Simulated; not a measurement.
The system is YbS.

```xyz
2
Lattice="0.0000 2.8385 2.8385 2.8385 0.0000 2.8385 2.8385 2.8385 0.0000" Properties=species:S:1:pos:R:3 pbc="T T T"
Yb    2.8385    2.8385    2.8385
S     0.0000    0.0000    0.0000
```

Base run:

```yaml
Program: an electronic-structure code
Functional: PBEsol
Potentials_or_basis: built-in PAW
Cutoff: 420 eV
Density_cutoff: 1680 eV
k_mesh: 8 × 8 × 8
Occupations: fermi-dirac, width 0.05 eV
Spin: collinear spin, ferromagnetic start
Starting_moments: "[1.0, 0.0] μB"
```

Its results: band gap on the k mesh none (metal or under the smearing width); pressure -6.3 GPa; net moment 0.00 μB per cell.

Question: The run is repeated on the same cell with these changes: functional from PBEsol to LDA. What comes out?

Answer: Band gap on the k mesh none (metal or under the smearing width); pressure -8.7 GPa; net moment 0.00 μB per cell.

LDA binds more tightly than PBEsol, so the same cell stands under less pressure.

Caveats: spin-orbit coupling is left out, which moves the levels of the heavy elements; without U or exact exchange the f levels are misplaced, which can close gaps and shift moments and volumes; the PAW data sets come from PBE, with cores solved anew for the run's functional, which leaves a small shift of forces and pressure.

Not every run made on this cell is shown here.

Wall-clock times with 2 atoms in the input: LDA band structure, 5.5 s on 2 threads of Arm Neoverse V1; PBEsol band structure, 14 s on one thread of Intel Xeon at 2.3 GHz. The times give a sense of scale, and aren't a controlled comparison. The hosts were shared with other jobs. The program was a development build.
